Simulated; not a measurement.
# Ba3Nb2ZnO9: field gradients at two levels of theory

Cell: a computed structure from the Materials Project (it need not be an observed phase), atoms as given.

Space group P-3m1 (No. 164); a = 5.8714, c = 7.2118 Å, γ = 120.00°.

```csv
site,Wyckoff,site symmetry,x,y,z
Ba1,2d,3m.,0.6667,0.3333,0.3345
Ba3,1a,-3m.,0.0000,0.0000,0.0000
Nb,2d,3m.,0.3333,0.6667,0.1773
Zn,1b,-3m.,0.0000,0.0000,0.5000
O7,6i,.m.,0.8280,0.1720,0.6755
O13,3e,.2/m.,0.5000,0.0000,0.0000
```

One atom of each set is listed.

First run. Computed with an electronic-structure code: DFT, PBE, plane waves and PAW, scalar-relativistic, 420 eV cutoff, Γ-centred 5×5×3 k-points, Fermi–Dirac smearing 0.02 eV.

```csv
site,V_zz (10²¹ V/m²),η
Ba1,0.45,0.00
Ba3,-0.43,0.00
Nb,0.90,0.00
Zn,-0.39,0.00
O7,1.98,0.01
O13,2.11,0.06
```

Second run. The same atoms and settings, except that the gradients are read without the response of the frozen cores to their surroundings (frozen_core: stored), which the first run includes.

(1) What does the second run give?

Answers

(1) 

| site | V_zz | η | change of V_zz |
| --- | --- | --- | --- |
| Ba1 | 0.41 | 0.00 | -0.04 |
| Ba3 | -0.35 | 0.00 | +0.08 |
| Nb | 0.89 | 0.00 | -0.01 |
| Zn | -0.33 | 0.00 | +0.06 |
| O7 | 2.06 | 0.00 | +0.08 |
| O13 | 2.18 | 0.06 | +0.07 |

The largest change of V_zz is on O7, from 1.98 to 2.06. In per cent, |V_zz| changes by -1 on Nb, +4 on O (all sites that start above 0.5).

The largest force is 0.5 eV/Å, so the atoms aren't at the calculated equilibrium and relaxing them would move these values. Without spin–orbit coupling (the program notes it for Ba and Nb) the gradients can shift by some per cent, and by up to a factor of two, as the program warns.

Run times: of two timed runs behind this (inputs of 15 atoms), the shorter needed 26 s of wall time and the longer 30 s, on one thread of Arm Neoverse V1. Launch command: `dft run input.yaml --threads 1 --pin off --max-ram 2560MiB --backend cpu --events-out ev --progress --plain --runs-dir out`. The hosts were shared, and the program was a development build.
